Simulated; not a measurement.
Theory: DFT PBE, scalar-relativistic, plane waves, PAW, and for the lanthanide a 4f-in-core norm-conserving potential. All cells share a 690 eV cutoff and Γ-centred k meshes spaced about 0.3 Å⁻¹ or finer (0.25 for metals, 2π included). No spin polarisation. Cell and atoms relax within the symmetry of the start, first on a coarse mesh.

One candidate of a structure search for HoHg was built on the sites of a database cell of InHg (R-3m), with a guessed size:

```cif
data_structure
_symmetry_space_group_name_H-M 'P 1'
_symmetry_Int_Tables_number 1
_cell_length_a 4.8013
_cell_length_b 4.8013
_cell_length_c 4.8013
_cell_angle_alpha 43.700
_cell_angle_beta 43.700
_cell_angle_gamma 43.700
_cell_volume 47.95
loop_
_atom_site_label
_atom_site_type_symbol
_atom_site_fract_x
_atom_site_fract_y
_atom_site_fract_z
_atom_site_occupancy
Ho1 Ho 0.50000 0.50000 0.50000 1
Hg1 Hg 0.00000 0.00000 0.00000 1
```

Q: Where does the relaxation end?

A: It goes from R-3m at 24.0 Å³/atom to R-3m at 27.5 Å³/atom, and is of the CuPt (L1_1) type. Conventional cell: a = 3.730 Å, c = 13.682 Å. Around Ho lie 6 Hg at 3.14 Å and 6 Ho at 3.73 Å; around Hg lie 6 Ho at 3.14 Å and 6 Hg at 3.73 Å.

Space group R-3m:H (No. 166). a = 3.730 Å, b = 3.730 Å, c = 13.682 Å, α = 90.00°, β = 90.00°, γ = 120.00°
```tsv
atom	site	symmetry	x	y	z
Ho	3b	-3m	0.6667	0.3333	0.8333
Hg	3a	-3m	0.0000	0.0000	0.0000
```

Q: How far does this end lie above the lowest HoHg cell of the search, and what is that cell?

A: It lies 131 meV/atom above the lowest cell, into which a cell as deposited in COD also relaxes. That cell is of the caesium chloride type. Space group Pm-3m (No. 221), cubic, a = 3.697 Å. Ho has 8 Hg at 3.20 Å and 6 Ho at 3.70 Å; around Hg lie 8 Ho at 3.20 Å and 6 Hg at 3.70 Å. Counting all near atoms (those within 1.25 times the shortest distance at each site; a plus sign parts nearer from farther groups), the guess's end has Ho 6+6, Hg 6+6 and the lowest cell has Ho 8+6, Hg 8+6. The lowest cell has 25.3 Å³/atom and no gap on its mesh; the guess's end has none either.

Spin–orbit coupling, which can matter for Hg, is left out. The guess's end is held by its symmetry and can be a saddle point. Forms with larger cells weren't tried and may lie lower. Some structure types and database cells were kept out of the candidates from the start, so a known form may be missing.

The lanthanide is trivalent by construction, without f bands, f moments or other valences.

Cost: 5 of the runs behind this (PBE cell relaxation; inputs of 2 atoms) needed 12 to 96 s of wall time each (median 42 s), on one thread of Arm Neoverse V1. Launch command: `dft run input.yaml --threads 1 --pin off --max-ram 2816MiB --backend cpu --events-out ev --progress --plain --runs-dir out`. The hosts were shared, and the program was a development build.
